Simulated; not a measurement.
# B2Ru (P1): convergence with k mesh

Aim: find how far k mesh must go before the results for B2Ru settle, at r2SCAN. This setting moves, with any that are tied to it; all else stays.

Everything below comes from runs of the program. Logs are shortened: lines on timing, memory, paths and dates and some standing lists are left out, and cuts for length are marked.

## 1. The cell of the first run

The typed cell holds 6 atoms: a = 2.865 Å, b = 4.645 Å, c = 4.045 Å, α = 90.00°, β = 90.00°, γ = 90.00°.

The cell isn't the ideal one: atoms moved at random, drawn with an rms of 0.05 Å.

## 2. With k mesh 3 × 2 × 2

File input.yaml:

```yaml
crystal:
  lattice:
    - [2.865, 0.0, 0.0]
    - [0.0, 4.645, 0.0]
    - [0.0, 0.0, 4.045]
  atoms:
    - { symbol: Ru, position: [0.492755, 0.491338, 0.150722] }
    - { symbol: Ru, position: [0.015661, -0.009828, 0.849632] }
    - { symbol: B, position: [0.490295, 0.691987, 0.641796] }
    - { symbol: B, position: [0.495565, 0.312842, 0.640262] }
    - { symbol: B, position: [0.006081, 0.193174, 0.350591] }
    - { symbol: B, position: [-0.004739, 0.818713, 0.371125] }
hamiltonian:
  xc: r2scan
  pseudopotentials: { kind: nc, accuracy: standard }
kpoints:
  mp_grid: { grid: [3, 2, 2] }
scf:
  occupations: { method: cold, width: 0.05 }
output:
  forces: true
  stress: true
  eigenvalues: true
```

Potentials or basis: PseudoDojo standard (PBE files).

Command:

```console
> dft run input.yaml --threads 2 --pin off --max-ram 5632MiB --backend cpu --events-out ev --progress --plain --runs-dir out
```

Wall time 6.6 s (2 threads of Arm Neoverse V2, shared host); peak memory 0.5 GiB.

What came out:

- Free energy: -5877.3752 eV
- Pressure: 0.4 GPa
- Largest force: 2.173 eV/Å
- Band gap on the k mesh: none (metal or under the smearing width)

## 3. With k mesh 4 × 2 × 3

input.yaml: that of step 2 with these lines changed.

```diff
@@ -16,3 +16,3 @@
 kpoints:
-  mp_grid: { grid: [3, 2, 2] }
+  mp_grid: { grid: [4, 2, 3] }
 scf:
```

Potentials or basis: PseudoDojo standard (PBE files).

Command:

```console
> dft run input.yaml --threads 2 --pin off --max-ram 5632MiB --backend cpu --events-out ev --progress --plain --runs-dir out
```

It took 9.5 s on 2 threads of Arm Neoverse V2, shared host; peak memory 0.52 GiB.

What came out:

| Item | Value |
| --- | --- |
| Free energy | -5877.3091 eV |
| Pressure | 1.2 GPa |
| Largest force | 1.485 eV/Å |
| Band gap on the k mesh | none (metal or under the smearing width) |

## 4. With k mesh 4 × 3 × 3

input.yaml: that of step 3 with these lines changed.

```diff
@@ -16,3 +16,3 @@
 kpoints:
-  mp_grid: { grid: [4, 2, 3] }
+  mp_grid: { grid: [4, 3, 3] }
 scf:
```

Command:

```console
> dft run input.yaml --threads 2 --pin off --max-ram 5632MiB --backend cpu --events-out ev --progress --plain --runs-dir out
```

Wall time 13 s (2 threads of Arm Neoverse V2, shared host); peak memory 0.53 GiB.

What came out:

```yaml
Free_energy: -5877.4231 eV
Pressure: 0.7 GPa
Largest_force: 1.557 eV/Å
Band_gap_on_the_k_mesh: none (metal or under the smearing width)
```

## 5. With k mesh 5 × 4 × 4

input.yaml: that of step 4 with these lines changed.

```diff
@@ -16,3 +16,3 @@
 kpoints:
-  mp_grid: { grid: [4, 3, 3] }
+  mp_grid: { grid: [5, 4, 4] }
 scf:
```

Command:

```console
> dft run input.yaml --threads 2 --pin off --max-ram 5632MiB --backend cpu --events-out ev --progress --plain --runs-dir out
```

Wall time 23 s (2 threads of Arm Neoverse V2, shared host); peak memory 0.59 GiB.

What came out:

```yaml
Free_energy: -5877.3501 eV
Pressure: 1.4 GPa
Largest_force: 1.780 eV/Å
Band_gap_on_the_k_mesh: none (metal or under the smearing width)
```

## 6. With k mesh 7 × 4 × 5

input.yaml: that of step 5 with these lines changed.

```diff
@@ -16,3 +16,3 @@
 kpoints:
-  mp_grid: { grid: [5, 4, 4] }
+  mp_grid: { grid: [7, 4, 5] }
 scf:
```

Potentials or basis: PseudoDojo standard (PBE files).

Command:

```console
> dft run input.yaml --threads 2 --pin off --max-ram 5632MiB --backend cpu --events-out ev --progress --plain --runs-dir out
```

Run time: 40 s. Hardware: 2 threads of Arm Neoverse V2, shared host; peak memory 0.68 GiB.

The run converged. Its results:

| Quantity | Value |
| --- | --- |
| Free energy | -5877.3738 eV |
| Pressure | 1.1 GPa |
| Largest force | 1.732 eV/Å |
| Band gap on the k mesh | none (metal or under the smearing width) |

## 7. With k mesh 8 × 5 × 6

input.yaml: that of step 6 with these lines changed.

```diff
@@ -16,3 +16,3 @@
 kpoints:
-  mp_grid: { grid: [7, 4, 5] }
+  mp_grid: { grid: [8, 5, 6] }
 scf:
```

Command:

```console
> dft run input.yaml --threads 2 --pin off --max-ram 5632MiB --backend cpu --events-out ev --progress --plain --runs-dir out
```

It took 61 s on 2 threads of Arm Neoverse V2, shared host; peak memory 0.82 GiB.

It converged, with:

* Free energy: -5877.3806 eV
* Pressure: 1.2 GPa
* Largest force: 1.774 eV/Å
* Band gap on the k mesh: none (metal or under the smearing width)

## 8. With k mesh 10 × 7 × 8

input.yaml: that of step 7 with these lines changed.

```diff
@@ -16,3 +16,3 @@
 kpoints:
-  mp_grid: { grid: [8, 5, 6] }
+  mp_grid: { grid: [10, 7, 8] }
 scf:
```

Command:

```console
> dft run input.yaml --threads 2 --pin off --max-ram 5632MiB --backend cpu --events-out ev --progress --plain --runs-dir out
```

Run time: 2 min. Hardware: 2 threads of Arm Neoverse V2, shared host; peak memory 1.3 GiB.

The run converged. Its results:

- Free energy: -5877.3838 eV
- Pressure: 1.1 GPa
- Largest force: 1.750 eV/Å
- Band gap on the k mesh: none (metal or under the smearing width)

## 9. With k mesh 13 × 8 × 9

input.yaml: that of step 8 with these lines changed.

```diff
@@ -16,3 +16,3 @@
 kpoints:
-  mp_grid: { grid: [10, 7, 8] }
+  mp_grid: { grid: [13, 8, 9] }
 scf:
```

Potentials or basis: PseudoDojo standard (PBE files).

Command:

```console
> dft run input.yaml --threads 2 --pin off --max-ram 5632MiB --backend cpu --events-out ev --progress --plain --runs-dir out
```

Run time: 3.2 min. Hardware: 2 threads of Arm Neoverse V2, shared host; peak memory 1.8 GiB.

The run converged. Its results:

* Free energy: -5877.3790 eV
* Pressure: 1.1 GPa
* Largest force: 1.771 eV/Å
* Band gap on the k mesh: none (metal or under the smearing width)

## 10. With k mesh 15 × 10 × 11

input.yaml: that of step 9 with these lines changed.

```diff
@@ -16,3 +16,3 @@
 kpoints:
-  mp_grid: { grid: [13, 8, 9] }
+  mp_grid: { grid: [15, 10, 11] }
 scf:
```

Potentials or basis: PseudoDojo standard (PBE files).

Command:

```console
> dft run input.yaml --threads 2 --pin off --max-ram 5632MiB --backend cpu --events-out ev --progress --plain --runs-dir out
```

Output:

```text
Warning: hamiltonian.xc reads the kinetic-energy density τ on the library's norm-conserving files, and those of Ru, B were made for PBE. This build holds files of Ru, B that were made for r²SCAN, which a deck under this functional can read where it names no table (hamiltonian.pseudopotentials.accuracy or source), types no xc_functional and has no exact exchange, max_exx_coeff or level of output.embedding that keeps them out. To compare such runs, type hamiltonian.pseudopotentials: {kind: paw, frozen_core: stored} on both or, where PAW refuses one, {kind: nc, accuracy: standard}
Warning: RAYON_NUM_THREADS=2 ignored (pool sized by the plan → 2); use --threads N
Engine: dft, aarch64-unknown-linux-gnu
Pseudopotentials: kind: nc
Pseudopotential: Ru, nc, valence charge 16, recommended cutoff 1142.878222 eV (normal), Ru.nc.paw (PseudoDojo's, or run here from an input of PseudoDojo's; its table is named by hamiltonian.pseudopotentials.accuracy)
Pseudopotential: B, nc, valence charge 3, recommended cutoff 1034.032677 eV (normal), B.nc.paw (PseudoDojo's, or run here from an input of PseudoDojo's; its table is named by hamiltonian.pseudopotentials.accuracy)
Functional definition: r2SCAN
  parameter k0 = 0.174
  parameter k1 = 0.065
  parameter a1 = 4.9479
  exchange = r2scan_x(k0 = k0, k1 = k1, a1 = a1)
  correlation = r2scan_c
Crystal: 6 atoms, lattice volume = 53.831 Å³
Basis set: ecut = 1142.878222 eV, 4689 PW (Γ), exchange–correlation on 128×216×180 points (64 copies of the dense FFT grid, shifted against one another)
Bands: 28, of which v1, the nominal top of the filled ones, is band 22 counted from 1 (21 counted from 0)
Symmetry: 1 space group operations
Space group: P1 (ITA 1), of the structure as read, at distance tolerance 3.8e-5 Å
k-points: 826 of 1650 (time reversal used)
Non-local potential: Ru, projectors of the file, l = 0: 2, l = 1: 2, l = 2: 2
Non-local potential: B, projectors of the file, l = 0: 2, l = 1: 2
Initial density: superposition of atomic densities (chi_scale 0.1, normalization cell, long waves kept (reshape's long-wave potential 0.00 eV rms))
Initial wavefunctions: pseudopotential atomic-orbital guess
Functional: x = r2scan, c = r2scan; τ floored in thin density (d = 2e-4 eV/Å³)
SCF iter   1: F=—  HF=-5881.944577 eV  |F-HF|=—  |Δ(HF+E_count)|=         —  Δρ=1.74e-1  dr2=2.52e1  dr2_τ=1.05e1  ethr=3.10e-3  ⟨swp⟩=7.2  Hψ=117784  notcnv=0
preconditioner: auto → Kerker (q_TF=auto, 2.638 Å⁻¹)  [metal: Δε(μ)=0.003 eV  Ē_g=9.258 eV  σ=0.050 eV  W_gap=0.04  n_scr=14 (ndim 8)  ℏωp=26.8 eV  f_vac=0.000  D(μ)=2.44/eV (n_scr^D=20)]
SCF iter   2: F=—  HF=-5877.494711 eV  |F-HF|=—  |Δ(HF+E_count)|=    4.45e0  S|Δr|=    0.00e0  Δρ=4.93e-2  dr2=1.19e0  dr2_τ=5.87e0  ethr=3.10e-3  ⟨swp⟩=3.6  Hψ=55443  notcnv=0  defer=1256
SCF iter   3: F=—  HF=-5877.375135 eV  |F-HF|=—  |Δ(HF+E_count)|=   1.20e-1  S|Δr|=    0.00e0  Δρ=2.27e-2  dr2=1.91e-1  dr2_τ=3.95e-2  ethr=2.70e-3  ⟨swp⟩=2.8  Hψ=35402  notcnv=0  defer=1369
SCF iter   4: F=—  HF=-5877.382058 eV  |F-HF|=—  |Δ(HF+E_count)|=   6.92e-3  S|Δr|=    0.00e0  Δρ=5.61e-3  dr2=2.19e-2  dr2_τ=1.41e-2  ethr=4.35e-4  ⟨swp⟩=3.4  Hψ=42349  notcnv=0  defer=1369
SCF iter   5: F=—  HF=-5877.383109 eV  |F-HF|=—  |Δ(HF+E_count)|=   1.05e-3  S|Δr|=    0.00e0  Δρ=4.32e-3  dr2=1.65e-2  dr2_τ=1.83e-2  ethr=4.98e-5  ⟨swp⟩=2.7  Hψ=40256  notcnv=0  defer=1369
SCF iter   6: F=—  HF=-5877.381817 eV  |F-HF|=—  |Δ(HF+E_count)|=   1.29e-3  S|Δr|=    0.00e0  Δρ=1.58e-3  dr2=2.04e-3  dr2_τ=1.38e-3  ethr=3.74e-5  ⟨swp⟩=2.1  Hψ=26755  notcnv=0  defer=1369
SCF iter   7: F=—  HF=-5877.381737 eV  |F-HF|=—  |Δ(HF+E_count)|=   8.09e-5  S|Δr|=    0.00e0  Δρ=4.71e-4  dr2=1.50e-4  dr2_τ=1.19e-4  ethr=4.64e-6  ⟨swp⟩=2.1  Hψ=31701  notcnv=0  defer=1369
SCF iter   8: F=—  HF=-5877.381728 eV  |F-HF|=—  |Δ(HF+E_count)|=   8.56e-6  S|Δr|=    0.00e0  Δρ=7.74e-5  dr2=3.32e-6  dr2_τ=1.17e-6  ethr=3.42e-7  ⟨swp⟩=2.3  Hψ=33266  notcnv=0  defer=1369
SCF iter   9: F=—  HF=-5877.381876 eV  |F-HF|=—  |Δ(HF+E_count)|=   1.48e-4  S|Δr|=    0.00e0  Δρ=1.36e-5  dr2=1.00e-7  dr2_τ=9.66e-8  ethr=2.27e-10  ⟨swp⟩=14.6  Hψ=166603  notcnv=0
SCF iter  10: F=-5877.381876 eV  HF=-5877.381876 eV  |F-HF|=1.26e-9  |Δ(HF+E_count)|=   3.34e-8  S|Δr|=    0.00e0  Δρ=2.64e-6  dr2=3.04e-9  dr2_τ=4.42e-9  ethr=2.27e-10  ⟨swp⟩=5.0  Hψ=89482  notcnv=0
SCF 1 converged in 10 iterations: F = -5877.381876 eV  dr2 = 3.04e-9
SCF converged after 10 iterations
Stability not checked: this state was not tested for a lower state beside it, because cold or Methfessel-Paxton smearing, or corrected tetrahedra, fill the levels in a way that the test cannot read (fill_not_monotonic; see scf.lower_state_search)
Free energy (F): -5877.381876 eV
Harris-Foulkes:  -5877.381876 eV  (|F-HF|=1.26e-9)
Internal energy: -5877.381864 eV  (E = F + TS)
E sigma→0 (E₀):  -5877.381872 eV
Entropy (-TS):   -0.000012 eV (-0.002 meV/atom)
Fermi energy:    17.687751 eV
Step filling:    the computed levels leave a gap of 0.0013 eV = 0.0 smearing widths at the electron count; against every level under it full and every level over it empty, smearing changes F+E_penalty+E_count by -0.052 meV and its σ→0 estimate by -0.048 meV
--- Per-component energies (eV) ---
  E_band       = -227.727165
  E_kinetic    = 1995.894198
  E_local      = -3978.952923  (includes V_loc(G=0)·N_el)
  E_nonlocal   = 439.999564
  E_hartree    = 1144.320880
  E_xc         = -1120.486603
  E_vxc        = -1040.860192  (∫ρ·V_xc dr)
  E_vtau       = 67.550449  (kinetic-family band-sum trace: ∫τ·v_τ [+ j·A + Jᵃ·Aᵃ] dr)
  E_ewald      = -4358.156980
  E_smearing   = -0.000012  (= −TS)
  E_closure    = 0.000000  (closes the sum)
  Σ components = -5877.381876   (vs F -5877.381876, Δ=0.00e0)
--- Forces (eV/Å), atoms counted from 1 ---
  atom   1  Ru     0.07234956     0.92486997     0.59051289
  atom   2  Ru    -0.53314490     1.20438676    -0.24545321
  atom   3  B      0.45594505     0.12031852    -0.36458400
  atom   4  B      0.23942923    -0.95003093    -0.03673564
  atom   5  B     -0.25777206     0.24753121     0.89496358
  atom   6  B      0.02319458    -1.54707850    -0.83870839
  max |Σ_I F_I| component: 4.77e-6 eV/Å
--- Stress (GPa, compression-positive) ---
       -1.191363      -0.072541      -1.429035
       -0.072541       3.689855       1.511159
       -1.429035       1.511159       0.894670
  P = ⅓ Tr σ = 1.1311 GPa (11.311 kbar)
--- Band table (eV; the first three rows and the last of 826) ---
  k-point 0: bands = ["-58.3997", "-58.3519", "-27.7883", "-27.7294", "-27.5534", "-27.3066", "-27.2585", "-27.1804", "2.7410", "7.0407", "8.1478", "10.7334", "11.0944", "12.2463", "13.0269", "13.5040", "13.7413", "14.4530", "14.5653", "15.3308", "15.8443", "16.5950", "17.7774", "19.4920", "21.5806", "22.1310", "22.6369", "23.0892"]
  k-point 1: bands = ["-58.3997", "-58.3519", "-27.7886", "-27.7305", "-27.5529", "-27.3072", "-27.2582", "-27.1806", "2.8139", "7.1131", "8.0778", "10.5742", "11.1485", "12.4192", "13.0093", "13.3472", "13.7768", "14.3127", "14.4902", "15.4002", "15.8692", "16.5324", "17.9768", "19.3570", "21.6322", "21.9919", "22.5836", "22.9274"]
  k-point 2: bands = ["-58.3996", "-58.3520", "-27.7893", "-27.7334", "-27.5516", "-27.3089", "-27.2576", "-27.1810", "3.0237", "7.3018", "7.9094", "10.1913", "11.2309", "12.8359", "12.9441", "13.1837", "13.8232", "14.0804", "14.2361", "15.4496", "15.8690", "16.3569", "18.5200", "18.8577", "21.4196", "22.1281", "22.4096", "22.8037"]
  k-point 825: bands = ["-58.3648", "-58.3304", "-27.7565", "-27.7139", "-27.5548", "-27.5210", "-27.4100", "-27.3651", "5.9528", "6.7101", "9.4557", "9.9365", "10.6542", "11.0985", "11.8478", "12.0951", "12.8261", "12.9056", "14.9732", "15.0847", "17.9900", "18.2206", "18.9051", "19.1755", "19.7202", "20.1484", "23.3727", "23.8602"]
```

It took 6.4 min on 2 threads of Arm Neoverse V2, shared host; peak memory 2.9 GiB.

Results:

```
Free energy            : -5877.3819 eV
Pressure               : 1.1 GPa
Largest force          : 1.760 eV/Å
Band gap on the k mesh : none (metal or under the smearing width)
```

## 11. Result

```tsv
k mesh	energy less the tightest run, at zero smearing (meV/atom)	pressure (GPa)	largest force (eV/Å)	SCF cycles	CPU time (s)	peak memory (GiB)
3 × 2 × 2	1.27	0.36	2.173	10	13	0.5
4 × 2 × 3	12.23	1.24	1.485	10	19	0.52
4 × 3 × 3	-6.80	0.72	1.557	11	27	0.53
5 × 4 × 4	5.24	1.38	1.780	11	46	0.59
7 × 4 × 5	1.32	1.12	1.732	11	79	0.68
8 × 5 × 6	0.23	1.17	1.774	11	120	0.82
10 × 7 × 8	-0.31	1.15	1.750	9	240	1.3
13 × 8 × 9	0.50	1.14	1.771	10	380	1.8
15 × 10 × 11	0.00	1.13	1.760	10	760	2.9
```

Against the tightest run, the energy stays within 1 meV/atom from 8 × 5 × 6 on; the pressure stays within 0.1 GPa from 7 × 4 × 5 on. Not settled before the last step: the largest force (to 0.005 eV/Å). Meshes of other sizes hit other points, so gaps and Fermi surfaces needn't settle smoothly. The tightest run that finished is the yardstick and may itself not be fully converged.

Caveats: the meta-GGA runs on potentials made for a GGA; the potentials were made for another functional, which shifts forces and pressure.
